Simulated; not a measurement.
**Ga₂Au, one cell by several methods**

```
Ga Au
1.0
     0.00000    3.03150    3.03150
     3.03150    0.00000    3.03150
     3.03150    3.03150    0.00000
Ga Au
2 1
Direct
  0.25000 0.25000 0.25000
  0.75000 0.75000 0.75000
  0.00000 0.00000 0.00000
```

Atom numbers follow the list: Ga1, Ga2, Au3.

The cell comes from COD entry 9009000, which wasn't checked; take it as a given geometry.

No spin–orbit coupling, which matters for the heavy atoms here.

Levels of theory: DFT, PBE, PAW with the program's default frozen-core files, scalar-relativistic; DFT, PBE, all-electron PAW with datasets made for the crystal, scalar-relativistic; DFT, PBE, all-electron LAPW, scalar-relativistic.

For PAW: a Γ-centred 10×10×10 k mesh, Fermi–Dirac smearing of 0.05 eV, cutoff 420 eV, no spin polarisation. The crystal-made all-electron datasets (AE datasets) take a cutoff of 280 eV at this cell. LAPW targets a basis error of 1 meV/atom. The runs share mesh, smearing and spin set-up. Plane-wave (PAW) pressures include the program's estimate of the Pulay term.

Stress and pressure are positive in compression.

Levels count from the Fermi level.

```
                      quantity     PAW  AE datasets    LAPW
                pressure (GPa)    6.06         6.07    6.08
highest filled level at X (eV)  -0.068       -0.065  -0.066
  lowest empty level at X (eV)   3.058        3.058   3.058
highest filled level at W (eV)  -2.081       -2.081  -2.081
  lowest empty level at W (eV)   3.777        3.778   3.778
```

Time and hardware: 3 timed runs behind this (inputs of 3 atoms) needed 29 to 60 s of wall time each, on one thread (processor not recorded). The program was a development build.
